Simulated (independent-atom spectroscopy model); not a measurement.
**Ion backscattering of Cs₂PtI₆**

Material: Cs₂PtI₆, density 5.537 g/cm³ (from a cell in the Crystallography Open Database). Simulated ion backscattering from a thin film (Rutherford cross sections with L'Ecuyer screening, mean atomic weights, no energy loss or resonances); ideal resolution, and atoms about as light as the ion give no peak.

Input settings:

```yaml
task: "rbs"
elements: ["Cs", "Pt", "I"]
counts: [2, 1, 6]
density: 5.537   # g/cm^3
ion: "He"
ion_energy: 2.0   # MeV
scattering_angle: 150   # deg
```

Conditions: 2 MeV ⁴He ions, scattering angle 150°.

```tsv
energy (keV)	assignment	relative intensity	kinematic factor	cross section (b/sr)
1778	I	100.0	0.8889	4.13
1787	Cs	35.9	0.8937	4.45
1853	Pt	35.9	0.9263	8.90
```
